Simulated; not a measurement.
# ThAs: elastic constants, part 2 of 2

Aim: the elastic tensor from the stress of slightly strained cells, and the moduli that follow. Runs: atoms relaxed in the deposited cell (PAW); reference run (PAW and LAPW).

DFT LDA. The steps go on from the part before.

### 4 Reference run, LAPW

input.yaml

```yaml
crystal:
  lattice:
    - [0.0, 2.986, 2.986]
    - [2.986, 0.0, 2.986]
    - [2.986, 2.986, 0.0]
  atoms:
    - { symbol: Th, position: [0.0, 0.0, 0.0] }
    - { symbol: As, position: [0.5, 0.5, 0.5] }
kpoints:
  mp_grid: { grid: [14, 14, 14] }
scf:
  occupations: { method: fermi_dirac, width: 0.08 }
hamiltonian:
  xc: lda
  pseudopotentials: { kind: all_electron, lapw: { basis_error: 0.0005 } }
elastic:
  mode: relaxed_ion
  stencil: two_point
  amplitude: 0.005
```

Launch:

```
dft run input.yaml --threads 1 --pin off --max-ram 2560MiB --backend cpu --events-out ev --progress --plain --runs-dir out
```

Log:

```text
LAPW: plane waves up to 7.683 Å⁻¹, error target 5.0e-4 eV per atom; small_component_spin mean_spin; As in spheres of 1.421 Å, 23 of its electrons in bands, Dirac shells []; Th in spheres of 1.475 Å, 44 of its electrons in bands, Dirac shells [] (how accurate: hamiltonian.pseudopotentials.lapw.basis_error, Limitations)
Engine: dft
Pseudopotentials: kind: all_electron
Pseudopotential: Th, LAPW, valence charge 44, lapw/all_electron/scalar/gaussian/Th, Koelling and Harmon's equation, gaussian nucleus
Pseudopotential: As, LAPW, valence charge 23, lapw/all_electron/scalar/gaussian/As, Koelling and Harmon's equation, gaussian nucleus
Functional definition: SPW92
  exchange = slater_x
  correlation = pw_c
Crystal: 2 atoms, lattice volume = 53.248 Å³
Basis set: ecut = 224.86843948674647 eV, 411 PW (Γ), exchange–correlation at level 2
Bands: 41, of which v1, the nominal top of the filled ones, is band 34 counted from 1 (33 counted from 0)
Symmetry: 48 space group operations
Space group: Fm-3m (ITA 225), of the structure as read, at distance tolerance 3.8e-5 Å
k-points: 104 of 2744
Non-local potential: Th, projectors of the file, none
Non-local potential: As, projectors of the file, none
Initial density: superposition of atomic densities (chi_scale 0.1, normalization cell, long waves kept (reshape's long-wave potential 0.00 eV rms))
Initial wavefunctions: plane waves of lowest kinetic energy (no species holds an atomic orbital)
Functional: x = slater, c = lda
iter 1 solved again at ethr=8.95e-4 eV; its pass at ethr=1.00e-1 eV (dr2=5.99e-1 eV) is discarded
SCF iter   1: F=—  HF=-780386.312311 eV  |F-HF|=—  |Δ(HF+E_count)|=         —  Δρ=2.33e-2  dr2=6.00e-1  ethr=8.95e-4  ⟨swp⟩=2.0  Hψ=26095  notcnv=0
preconditioner: auto → Kerker (q_TF=auto, 2.835 Å⁻¹)  [metal: Δε(μ)=0.018 eV  Ē_g=11.761 eV  σ=0.080 eV  W_gap=0.06  n_scr=14 (ndim 8)  ℏωp=19.7 eV  f_vac=0.000  D(μ)=1.34/eV (n_scr^D=14)]
SCF iter   2: F=—  HF=-780386.210644 eV  |F-HF|=—  |Δ(HF+E_count)|=   1.02e-1  Δρ=1.73e-2  dr2=3.60e-1  ethr=8.95e-4  ⟨swp⟩=2.0  Hψ=12365  notcnv=0
iter 3 solved again at ethr=3.18e-5 eV; its pass at ethr=5.37e-4 eV (dr2=2.13e-2 eV) is discarded
SCF iter   3: F=—  HF=-780386.133009 eV  |F-HF|=—  |Δ(HF+E_count)|=   7.76e-2  Δρ=4.56e-3  dr2=2.13e-2  ethr=3.18e-5  ⟨swp⟩=2.0  Hψ=21381  notcnv=0
SCF iter   4: F=—  HF=-780386.132886 eV  |F-HF|=—  |Δ(HF+E_count)|=   1.23e-4  Δρ=5.07e-3  dr2=3.50e-2  ethr=3.18e-5  ⟨swp⟩=2.1  Hψ=12946  notcnv=0
SCF iter   5: F=—  HF=-780386.122836 eV  |F-HF|=—  |Δ(HF+E_count)|=         —  Δρ=8.37e-4  dr2=2.54e-4  ethr=3.18e-5  ⟨swp⟩=2.0  Hψ=12177  notcnv=0
the basis was enlarged: its passes take 59.5 KiB over the memory plan, 1 of 1 planned eigensolver slots
SCF iter   6: F=—  HF=-780386.122462 eV  |F-HF|=—  |Δ(HF+E_count)|=   3.73e-4  Δρ=5.62e-4  dr2=1.35e-4  ethr=3.79e-7  ⟨swp⟩=2.0  Hψ=12919  notcnv=0
SCF iter   7: F=—  HF=-780386.122481 eV  |F-HF|=—  |Δ(HF+E_count)|=   1.90e-5  Δρ=2.19e-4  dr2=3.29e-5  ethr=2.02e-7  ⟨swp⟩=2.0  Hψ=12916  notcnv=0
SCF iter   8: F=—  HF=-780386.122477 eV  |F-HF|=—  |Δ(HF+E_count)|=   4.75e-6  Δρ=4.54e-5  dr2=1.84e-6  ethr=4.91e-8  ⟨swp⟩=2.0  Hψ=12916  notcnv=0
SCF iter   9: F=—  HF=-780386.122476 eV  |F-HF|=—  |Δ(HF+E_count)|=   4.55e-7  Δρ=1.13e-5  dr2=5.98e-8  ethr=2.74e-9  ⟨swp⟩=2.0  Hψ=12918  notcnv=0
SCF iter  10: F=—  HF=-780386.122476 eV  |F-HF|=—  |Δ(HF+E_count)|=   1.62e-8  Δρ=3.61e-6  dr2=1.33e-8  ethr=8.92e-11  ⟨swp⟩=2.1  Hψ=12930  notcnv=0
SCF iter  11: F=—  HF=-780386.122476 eV  |F-HF|=—  |Δ(HF+E_count)|=   1.51e-9  Δρ=1.37e-6  dr2=1.53e-9  ethr=1.98e-11  ⟨swp⟩=2.0  Hψ=12919  notcnv=0
SCF iter  12: F=—  HF=-780386.122476 eV  |F-HF|=—  |Δ(HF+E_count)|=   1.40e-9  Δρ=4.58e-7  dr2=1.54e-10  ethr=8.55e-12 (applied; sched 2.29e-12)  ⟨swp⟩=2.0  Hψ=12916  notcnv=0
SCF iter  13: F=—  HF=-780386.122476 eV  |F-HF|=—  |Δ(HF+E_count)|=  6.98e-10  Δρ=6.29e-8  dr2=1.98e-12  ethr=8.55e-12 (applied; sched 1.00e-12)  ⟨swp⟩=2.0  Hψ=12916  notcnv=0
SCF iter  14: F=—  HF=-780386.122476 eV  |F-HF|=—  |Δ(HF+E_count)|=  8.15e-10  Δρ=3.09e-8  dr2=8.96e-13  ethr=8.55e-12 (applied; sched 1.00e-12)  ⟨swp⟩=2.0  Hψ=12916  notcnv=0
SCF iter  15: F=—  HF=-780386.122476 eV  |F-HF|=—  |Δ(HF+E_count)|=  5.82e-10  Δρ=1.45e-8  dr2=1.22e-13  ethr=8.55e-12 (applied; sched 1.00e-12)  ⟨swp⟩=2.0  Hψ=12916  notcnv=0
SCF iter  16: F=-780386.122476 eV  HF=-780386.122476 eV  |F-HF|=1.51e-9  |Δ(HF+E_count)|=  2.33e-10  Δρ=9.56e-9  dr2=1.30e-14  ethr=8.55e-12 (applied; sched 1.00e-12)  ⟨swp⟩=2.0  Hψ=12916  notcnv=0
SCF 1 converged in 16 iterations: F = -780386.122476 eV  dr2 = 1.30e-14
Crystal: 2 atoms, lattice volume = 52.981 Å³
Basis set: ecut = 225.6211380691593 eV, 411 PW (Γ), exchange–correlation at level 2
Symmetry: 16 space group operations
k-points: 244 of 2744
Initial density: handed on by an earlier stage of this run
Initial wavefunctions: plane waves of lowest kinetic energy (no species holds an atomic orbital; no wavefunctions were taken with the density)
iter 1 solved again at ethr=4.52e-7 eV; its pass at ethr=1.00e-1 eV (dr2=3.03e-4 eV) is discarded
SCF iter   1: F=—  HF=-780386.126754 eV  |F-HF|=—  |Δ(HF+E_count)|=         —  Δρ=5.60e-4  dr2=3.00e-4  ethr=4.52e-7  ⟨swp⟩=4.2  Hψ=73017  notcnv=0
preconditioner: auto → LDOS  [metal: Δε(μ)=0.003 eV  Ē_g=11.679 eV  σ=0.080 eV  W_gap=0.01  n_scr=14 (ndim 8)  ℏωp=19.8 eV  f_vac=0.011  D(μ)=1.33/eV (n_scr^D=14)  β→1.0]
iter 2 solved again at ethr=4.27e-8 eV; its pass at ethr=4.47e-7 eV (dr2=2.86e-5 eV) is discarded
SCF iter   2: F=—  HF=-780386.126636 eV  |F-HF|=—  |Δ(HF+E_count)|=   1.18e-4  Δρ=2.34e-4  dr2=2.86e-5  ethr=4.27e-8  ⟨swp⟩=2.0  Hψ=51824  notcnv=0
SCF iter   3: F=—  HF=-780386.126619 eV  |F-HF|=—  |Δ(HF+E_count)|=   1.66e-5  Δρ=4.08e-5  dr2=1.45e-6  ethr=4.27e-8  ⟨swp⟩=3.0  Hψ=31295  notcnv=0
SCF iter   4: F=—  HF=-780386.126619 eV  |F-HF|=—  |Δ(HF+E_count)|=   4.44e-7  Δρ=1.18e-5  dr2=9.06e-8  ethr=2.17e-9  ⟨swp⟩=2.1  Hψ=30320  notcnv=0
SCF iter   5: F=—  HF=-780386.126619 eV  |F-HF|=—  |Δ(HF+E_count)|=   2.27e-7  Δρ=4.80e-6  dr2=1.44e-8  ethr=1.35e-10  ⟨swp⟩=2.8  Hψ=30542  notcnv=0
SCF iter   6: F=—  HF=-780386.126619 eV  |F-HF|=—  |Δ(HF+E_count)|=   1.46e-8  Δρ=1.52e-6  dr2=1.31e-9  ethr=2.14e-11  ⟨swp⟩=2.0  Hψ=30288  notcnv=0
SCF iter   7: F=—  HF=-780386.126619 eV  |F-HF|=—  |Δ(HF+E_count)|=  2.33e-10  Δρ=2.21e-7  dr2=3.04e-11  ethr=8.55e-12 (applied; sched 1.96e-12)  ⟨swp⟩=2.0  Hψ=30288  notcnv=0
SCF iter   8: F=—  HF=-780386.126619 eV  |F-HF|=—  |Δ(HF+E_count)|=  4.66e-10  Δρ=5.93e-8  dr2=1.58e-12  ethr=8.55e-12 (applied; sched 1.00e-12)  ⟨swp⟩=2.0  Hψ=30288  notcnv=0
SCF iter   9: F=—  HF=-780386.126619 eV  |F-HF|=—  |Δ(HF+E_count)|=  4.66e-10  Δρ=1.40e-8  dr2=1.03e-13  ethr=8.55e-12 (applied; sched 1.00e-12)  ⟨swp⟩=2.0  Hψ=30288  notcnv=0
SCF iter  10: F=-780386.126619 eV  HF=-780386.126619 eV  |F-HF|=3.49e-10  |Δ(HF+E_count)|=    0.00e0  Δρ=5.51e-9  dr2=1.64e-14  ethr=8.55e-12 (applied; sched 1.00e-12)  ⟨swp⟩=2.0  Hψ=30288  notcnv=0
SCF 2 converged in 10 iterations: F = -780386.126619 eV  dr2 = 1.64e-14
Crystal: 2 atoms, lattice volume = 53.514 Å³
Basis set: ecut = 224.1219873771181 eV, 411 PW (Γ), exchange–correlation at level 2
iter 1 solved again at ethr=4.44e-7 eV; its pass at ethr=1.00e-1 eV (dr2=2.97e-4 eV) is discarded
SCF iter   1: F=—  HF=-780386.116407 eV  |F-HF|=—  |Δ(HF+E_count)|=         —  Δρ=5.50e-4  dr2=2.96e-4  ethr=4.44e-7  ⟨swp⟩=4.2  Hψ=73057  notcnv=0
preconditioner: auto → LDOS  [metal: Δε(μ)=0.005 eV  Ē_g=11.654 eV  σ=0.080 eV  W_gap=0.02  n_scr=14 (ndim 8)  ℏωp=19.7 eV  f_vac=0.012  D(μ)=1.34/eV (n_scr^D=14)  β→1.0]
iter 2 solved again at ethr=4.20e-8 eV; its pass at ethr=4.42e-7 eV (dr2=2.81e-5 eV) is discarded
SCF iter   2: F=—  HF=-780386.116290 eV  |F-HF|=—  |Δ(HF+E_count)|=   1.17e-4  Δρ=2.30e-4  dr2=2.81e-5  ethr=4.20e-8  ⟨swp⟩=2.0  Hψ=51833  notcnv=0
SCF iter   3: F=—  HF=-780386.116274 eV  |F-HF|=—  |Δ(HF+E_count)|=   1.65e-5  Δρ=4.06e-5  dr2=1.47e-6  ethr=4.20e-8  ⟨swp⟩=3.0  Hψ=31301  notcnv=0
SCF iter   4: F=—  HF=-780386.116273 eV  |F-HF|=—  |Δ(HF+E_count)|=   4.60e-7  Δρ=1.20e-5  dr2=9.48e-8  ethr=2.19e-9  ⟨swp⟩=2.1  Hψ=30312  notcnv=0
SCF iter   5: F=—  HF=-780386.116273 eV  |F-HF|=—  |Δ(HF+E_count)|=   2.37e-7  Δρ=4.91e-6  dr2=1.50e-8  ethr=1.42e-10  ⟨swp⟩=2.8  Hψ=30549  notcnv=0
SCF iter   6: F=—  HF=-780386.116273 eV  |F-HF|=—  |Δ(HF+E_count)|=   1.32e-8  Δρ=1.52e-6  dr2=1.37e-9  ethr=2.24e-11  ⟨swp⟩=2.0  Hψ=30291  notcnv=0
SCF iter   7: F=—  HF=-780386.116273 eV  |F-HF|=—  |Δ(HF+E_count)|=  6.98e-10  Δρ=2.20e-7  dr2=3.13e-11  ethr=8.55e-12 (applied; sched 2.05e-12)  ⟨swp⟩=2.0  Hψ=30291  notcnv=0
SCF iter   8: F=—  HF=-780386.116273 eV  |F-HF|=—  |Δ(HF+E_count)|=   1.05e-9  Δρ=5.83e-8  dr2=1.58e-12  ethr=8.55e-12 (applied; sched 1.00e-12)  ⟨swp⟩=2.0  Hψ=30291  notcnv=0
SCF iter   9: F=—  HF=-780386.116273 eV  |F-HF|=—  |Δ(HF+E_count)|=  2.33e-10  Δρ=1.38e-8  dr2=1.05e-13  ethr=8.55e-12 (applied; sched 1.00e-12)  ⟨swp⟩=2.0  Hψ=30291  notcnv=0
SCF iter  10: F=-780386.116273 eV  HF=-780386.116273 eV  |F-HF|=1.16e-10  |Δ(HF+E_count)|=  3.49e-10  Δρ=5.01e-9  dr2=1.19e-14  ethr=8.55e-12 (applied; sched 1.00e-12)  ⟨swp⟩=2.0  Hψ=30291  notcnv=0
SCF 3 converged in 10 iterations: F = -780386.116273 eV  dr2 = 1.19e-14
Crystal: 2 atoms, lattice volume = 53.247 Å³
Basis set: ecut = 224.8693764434576 eV, 411 PW (Γ), exchange–correlation at level 2
Symmetry: 8 space group operations
k-points: 428 of 2744
iter 1 solved again at ethr=9.41e-9 eV; its pass at ethr=1.00e-1 eV (dr2=6.30e-6 eV) is discarded
SCF iter   1: F=—  HF=-780386.122376 eV  |F-HF|=—  |Δ(HF+E_count)|=         —  Δρ=9.02e-5  dr2=3.00e-6  ethr=9.41e-9  ⟨swp⟩=5.9  Hψ=145661  notcnv=0
preconditioner: auto → LDOS  [metal: Δε(μ)=0.002 eV  Ē_g=11.665 eV  σ=0.080 eV  W_gap=0.01  n_scr=14 (ndim 8)  ℏωp=19.7 eV  f_vac=0.012  D(μ)=1.34/eV (n_scr^D=14)  β→1.0]
SCF iter   2: F=—  HF=-780386.122377 eV  |F-HF|=—  |Δ(HF+E_count)|=   6.07e-7  Δρ=1.93e-5  dr2=4.61e-7  ethr=4.48e-9  ⟨swp⟩=2.0  Hψ=53126  notcnv=0
iter 3 solved again at ethr=3.95e-11 eV; its pass at ethr=6.87e-10 eV (dr2=2.64e-8 eV) is discarded
SCF iter   3: F=—  HF=-780386.122377 eV  |F-HF|=—  |Δ(HF+E_count)|=   1.34e-7  Δρ=9.03e-6  dr2=2.64e-8  ethr=3.95e-11  ⟨swp⟩=2.0  Hψ=90868  notcnv=0
SCF iter   4: F=—  HF=-780386.122377 eV  |F-HF|=—  |Δ(HF+E_count)|=   1.47e-8  Δρ=8.30e-7  dr2=5.37e-10  ethr=3.95e-11  ⟨swp⟩=2.1  Hψ=53176  notcnv=0
SCF iter   5: F=—  HF=-780386.122377 eV  |F-HF|=—  |Δ(HF+E_count)|=    0.00e0  Δρ=1.64e-7  dr2=1.62e-11  ethr=8.55e-12 (applied; sched 1.00e-12)  ⟨swp⟩=2.0  Hψ=53126  notcnv=0
SCF iter   6: F=—  HF=-780386.122377 eV  |F-HF|=—  |Δ(HF+E_count)|=  3.49e-10  Δρ=9.90e-8  dr2=2.46e-12  ethr=8.55e-12 (applied; sched 1.00e-12)  ⟨swp⟩=2.0  Hψ=53126  notcnv=0
SCF iter   7: F=-780386.122377 eV  HF=-780386.122377 eV  |F-HF|=9.31e-10  |Δ(HF+E_count)|=  8.15e-10  Δρ=1.77e-8  dr2=8.73e-14  ethr=8.55e-12 (applied; sched 1.00e-12)  ⟨swp⟩=2.0  Hψ=53126  notcnv=0
SCF 4 converged in 7 iterations: F = -780386.122377 eV  dr2 = 8.73e-14
iter 1 solved again at ethr=9.75e-9 eV; its pass at ethr=1.00e-1 eV (dr2=6.53e-6 eV) is discarded
SCF iter   1: F=—  HF=-780386.122376 eV  |F-HF|=—  |Δ(HF+E_count)|=         —  Δρ=9.02e-5  dr2=3.00e-6  ethr=9.75e-9  ⟨swp⟩=5.8  Hψ=145485  notcnv=0
SCF iter   2: F=—  HF=-780386.122377 eV  |F-HF|=—  |Δ(HF+E_count)|=   6.08e-7  Δρ=1.93e-5  dr2=4.60e-7  ethr=4.48e-9  ⟨swp⟩=2.0  Hψ=53126  notcnv=0
iter 3 solved again at ethr=3.95e-11 eV; its pass at ethr=6.87e-10 eV (dr2=2.64e-8 eV) is discarded
SCF iter   3: F=—  HF=-780386.122377 eV  |F-HF|=—  |Δ(HF+E_count)|=   1.33e-7  Δρ=9.03e-6  dr2=2.64e-8  ethr=3.95e-11  ⟨swp⟩=2.0  Hψ=90866  notcnv=0
SCF iter   4: F=—  HF=-780386.122377 eV  |F-HF|=—  |Δ(HF+E_count)|=   1.61e-8  Δρ=8.30e-7  dr2=5.37e-10  ethr=3.95e-11  ⟨swp⟩=2.1  Hψ=53178  notcnv=0
SCF iter   5: F=—  HF=-780386.122377 eV  |F-HF|=—  |Δ(HF+E_count)|=   1.51e-9  Δρ=1.66e-7  dr2=1.69e-11  ethr=8.55e-12 (applied; sched 1.00e-12)  ⟨swp⟩=2.0  Hψ=53126  notcnv=0
SCF iter   6: F=—  HF=-780386.122377 eV  |F-HF|=—  |Δ(HF+E_count)|=   1.05e-9  Δρ=9.92e-8  dr2=2.46e-12  ethr=8.55e-12 (applied; sched 1.00e-12)  ⟨swp⟩=2.0  Hψ=53126  notcnv=0
SCF iter   7: F=-780386.122377 eV  HF=-780386.122377 eV  |F-HF|=0.00e0  |Δ(HF+E_count)|=   1.05e-9  Δρ=1.75e-8  dr2=8.65e-14  ethr=8.55e-12 (applied; sched 1.00e-12)  ⟨swp⟩=2.0  Hψ=53126  notcnv=0
SCF 5 converged in 7 iterations: F = -780386.122377 eV  dr2 = 8.65e-14
SCF converged after 16 iterations
Free energy (F): -780386.122476 eV
Harris-Foulkes:  -780386.122476 eV  (|F-HF|=1.51e-9)
Internal energy: -780386.094870 eV  (E = F + TS)
E sigma→0 (E₀):  -780386.108673 eV
Entropy (-TS):   -0.027606 eV (-13.803 meV/atom)
Fermi energy:    17.148666 eV
--- Per-component energies (eV) ---
  E_band       = -7575.959112
  E_kinetic    = 920969.601790
  E_xc         = -14274.098398
  E_electrostatic = -1687081.598262  (all electrons and nuclei)
  E_smearing   = -0.027606  (= −TS)
  E_closure    = 0.000000  (closes the sum)
  E_atoms      = -780369.843265  (free atoms, spherical and without spin; not in F)
  Σ components = -780386.122476   (vs F -780386.122476, Δ=0.00e0)
  Basis errors (estimates in eV, not in F): energy 2.3e-4 per atom: plane waves 2.1e-4 (1.2e-4 summed), levels above the bands 1.1e-16, relativity 8.1e-9, radial functions 2.1e-5, core shells 4.0e-10; eigenvalues (radial functions only) 3.3e-7; not estimated: angular momenta, meshes, grids; target (lapw.basis_error) 5.0e-4; muffin-tin radii As 1.421 Å, Th 1.475 Å
--- Forces (eV/Å), atoms counted from 1 ---
  atom   1  Th     0.00000000    -0.00000000     0.00000000
  atom   2  As    -0.00000000     0.00000000    -0.00000000
  max |Σ_I F_I| component: 1.18e-30 eV/Å
--- Stress (GPa, compression-positive) ---
       -3.126237      -0.000000      -0.000000
       -0.000000      -3.126237       0.000000
       -0.000000       0.000000      -3.126237
  P = ⅓ Tr σ = -3.1262 GPa (-31.262 kbar)
--- Band table (eV; the first three rows and the last of 104) ---
  k-point 0: bands = ["-305.6226", "-305.6133", "-305.6133", "-305.6133", "-305.6046", "-305.6046", "-305.6046", "-258.6703", "-166.5792", "-166.3426", "-166.3426", "-166.3426", "-110.4960", "-110.4960", "-110.4960", "-67.0340", "-67.0340", "-67.0340", "-67.0301", "-67.0301", "-22.7628", "-18.0806", "-18.0806", "-18.0603", "-18.0603", "-18.0603", "-0.4069", "-0.4069", "-0.4069", "5.4899", "15.5973", "15.5973", "15.5973", "17.2981", "17.2981", "17.2981", "18.2236", "18.4823", "18.4823", "19.2834", "19.5648"]
  k-point 1: bands = ["-305.6226", "-305.6133", "-305.6133", "-305.6133", "-305.6046", "-305.6046", "-305.6046", "-258.6703", "-166.5792", "-166.3426", "-166.3426", "-166.3426", "-110.4960", "-110.4960", "-110.4960", "-67.0340", "-67.0340", "-67.0340", "-67.0301", "-67.0301", "-22.7613", "-18.0807", "-18.0807", "-18.0603", "-18.0603", "-18.0603", "-0.4593", "-0.4093", "-0.4093", "5.5847", "15.2916", "15.4422", "15.4422", "17.2400", "17.3687", "17.3687", "18.3965", "18.5937", "18.5937", "19.5215", "19.5666"]
  k-point 2: bands = ["-305.6226", "-305.6133", "-305.6133", "-305.6133", "-305.6046", "-305.6046", "-305.6046", "-258.6703", "-166.5792", "-166.3426", "-166.3426", "-166.3426", "-110.4960", "-110.4960", "-110.4960", "-67.0340", "-67.0340", "-67.0340", "-67.0301", "-67.0301", "-22.7571", "-18.0808", "-18.0808", "-18.0603", "-18.0602", "-18.0602", "-0.5994", "-0.4161", "-0.4161", "5.8480", "14.6125", "15.0835", "15.0835", "17.1652", "17.5558", "17.5558", "18.7261", "18.8168", "18.8168", "19.5716", "19.6610"]
  k-point 103: bands = ["-305.6226", "-305.6133", "-305.6133", "-305.6133", "-305.6046", "-305.6046", "-305.6046", "-258.6703", "-166.5792", "-166.3426", "-166.3426", "-166.3426", "-110.4960", "-110.4960", "-110.4960", "-67.0340", "-67.0340", "-67.0340", "-67.0301", "-67.0301", "-22.7250", "-18.0808", "-18.0769", "-18.0601", "-18.0598", "-18.0593", "-0.8890", "-0.8059", "-0.7243", "6.5242", "13.7032", "14.7918", "14.8554", "17.3585", "18.0307", "18.9599", "19.0100", "19.1424", "19.4105", "19.4132", "20.6928"]
--- Elastic constants: 2 strain directions × 2 members + reference (group order 48) ---
  dense FFT box of the reference and of every strained cell: 24×24×24
  strains applied: 11, 23; error gains: componentwise 1.00 (the most a stress slope's error grows in a printed constant), spectral 1.73 (1 for all six strains in a standard setting)
  C = ∂σ_k/∂η_j (tension-positive GPa; Voigt order 11 22 33 23 13 12):
       248.110     25.136     25.136     -0.000     -0.000      0.000
        25.136    248.110     25.136      0.000     -0.000     -0.000
        25.136     25.136    248.110      0.000      0.000     -0.000
         0.000      0.000      0.000     25.484      0.000     -0.000
        -0.000      0.000     -0.000     -0.000     25.484      0.000
         0.000     -0.000     -0.000     -0.000     -0.000     25.484
  reference stress σ⁰ (GPa):      3.126      3.126      3.126     -0.000      0.000      0.000
  no Pulay correction (none for the plane-wave cutoff is built on LAPW): the batch's stresses and constants are at fixed plane waves
  C* (energy form; C + prestress term) asymmetry max|C*_kj − C*_jk| = 1.776e-14 GPa — a small one proves nothing (zero by symmetry where the batch's group is 432, −43m or m−3m); a large one is finite-difference/SCF noise where every solve meets its electron count
  moduli (Voigt/Reuss/Hill, GPa): K = 99.46/99.46/99.46   G = 59.88/36.86/48.37   E = 124.87   ν = 0.291
  mechanically stable: yes (min eigenvalue of sym C = 25.48 GPa)
  where every solve meets its electron count the energy-path curvature estimates C_jj along a normal strain and C_jj − ¼(σ⁰_aa + σ⁰_bb) along a shear (ab), closely only under elastic.basis: deformed
  strain η (Voigt 11):  stress-route row diagonal C_11 = 248.11 GPa, energy-path curvature d²(F+E_count)/dδ²/Ω₀ = 248.05 GPa
         δ    σ_11 (GPa)             F (eV)   n_scf  n_hpsi   n_pw
    -5.000e-3       1.8458     -780386.1266186      10  373298    420   relax 0 steps, max|allowed force component| 3.94e-31 eV/Å
     5.000e-3       4.3269     -780386.1162729      10  373383    420   relax 0 steps, max|allowed force component| 6.21e-30 eV/Å
  strain η (Voigt 23):  stress-route row diagonal C_44 = 25.48 GPa, energy-path curvature d²(F+E_count)/dδ²/Ω₀ = 23.92 GPa
         δ    σ_23 (GPa)             F (eV)   n_scf  n_hpsi   n_pw
    -5.000e-3      -0.1274     -780386.1223769       7  510741    420   relax 0 steps, max|allowed force component| 3.06e-30 eV/Å
     5.000e-3       0.1274     -780386.1223769       7  510551    420   relax 0 steps, max|allowed force component| 3.16e-30 eV/Å
```

It took 6.1 min on 1 thread of Intel Xeon 6975P-C (Granite Rapids), shared host; peak memory 1.7 GiB.

C in GPa (Voigt order xx, yy, zz, yz, xz, xy):

```
248.1  25.1  25.1   0.0   0.0   0.0
 25.1 248.1  25.1   0.0   0.0   0.0
 25.1  25.1 248.1   0.0   0.0   0.0
  0.0   0.0   0.0  25.5   0.0   0.0
  0.0   0.0   0.0   0.0  25.5   0.0
  0.0   0.0   0.0   0.0   0.0  25.5
```

### 5 Side by side

```
               run    C11   C12   C44     K     G      E  Poisson ratio
 ions relaxed, PAW  247.7  25.1  25.5  99.3  48.4  124.8          0.290
ions relaxed, LAPW  248.1  25.1  25.5  99.5  48.4  124.9          0.291
```

Constants and moduli in GPa; K, G and E are Hill averages.

### 6 Summary of results

This closing draws on all 2 parts.

| quantity | value |
| --- | --- |
| C11 (PAW) | 248 GPa |
| C12 (PAW) | 25 GPa |
| C44 (PAW) | 26 GPa |
| bulk, shear and Young's modulus | 99, 48, 125 GPa |
| Debye temperature from sound speeds | 235 K |
| universal anisotropy index | 3.11 |

All eigenvalues are positive, so the crystal is mechanically stable; by PAW K = 99 and G = 48 GPa, K/G = 2.05, on the ductile side of Pugh's rough line at 1.75, which was drawn for metals. Young's modulus runs from 71 to 243 GPa with direction. Cautions: frozen-core PAW files fitted under PBE, their cores solved anew for the functional of the run; responses of metals move with mesh and smearing; no spin-orbit coupling on heavy atoms.
